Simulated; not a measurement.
**E(q) of RbO (Cmcm)**

```yaml
crystal:
  lattice:
    - [1.96918, -5.26756, 0.00000]
    - [1.96918, 5.26756, 0.00000]
    - [0.00000, 0.00000, 4.25650]
  atoms:
    - { symbol: Rb, position: [0.62604, 0.37396, 0.25000] }
    - { symbol: Rb, position: [0.37396, 0.62604, 0.75000] }
    - { symbol: O, position: [0.91859, 0.08141, 0.25000] }
    - { symbol: O, position: [0.08141, 0.91859, 0.75000] }
```

The source of the geometry is a structure from the Materials Project; atoms and cell stay fixed.

Functional, mesh and filling: PBE, 8×8×5 k mesh, Fermi–Dirac smearing of 0.08 eV. PAW means the program on its default frozen-core files. Site moments are integrated in spheres about the atoms. Start moments (μB): O3 1, O4 1.

Flat spirals without spin–orbit coupling: moments start in the xy plane and turn about z by q·R from cell to cell, and their directions inside a cell are free. q runs from Γ to Y = (-0.500, 0.500, 0.000) in reciprocal cell vectors. Energies count from each method's run at q = 0. Each q is a vector of the k mesh, and the mesh is shifted by q/2 where needed, so that both spin components are sampled on the same points as at q = 0. In the program a GGA is taken by the program's default for non-collinear spins.

```tsv
fraction of Γ–Y	q (1/Å)	ΔF PAW (meV/cell)	largest moment, PAW (μB)
0.000	0.000	0.0	0.97
0.250	0.149	?	0.97
0.500	0.298	?	0.97
0.750	0.447	+4.7	0.97
1.000	0.596	+5.5	0.97
```

Question: What belongs in the row "0.500", column "ΔF PAW (meV/cell)"?

Answer: +2.7.

Question: What belongs in the row "0.250", column "ΔF PAW (meV/cell)"?

Answer: +0.8.

q = 0 is the lowest point, but the next lies within 4.0 meV per cell, which this mesh may not resolve.

The runs typed with the search for lower states off end where their start leads. These are results for the start and cell typed. The real compound can order otherwise, in a larger cell, or not at all, since semilocal functionals at zero temperature often overstate magnetism.

Timing: 5 timed runs behind this (inputs of 4 atoms) needed 37 to 69 s of wall time each (median 58 s), on 2 threads of Arm Neoverse V1. Launch command: `dft run input.yaml --threads 2 --pin off --max-ram 6144MiB --backend cpu --events-out ev --progress --plain --runs-dir out`. The hosts were shared, so the times are rough. The program was a development build.
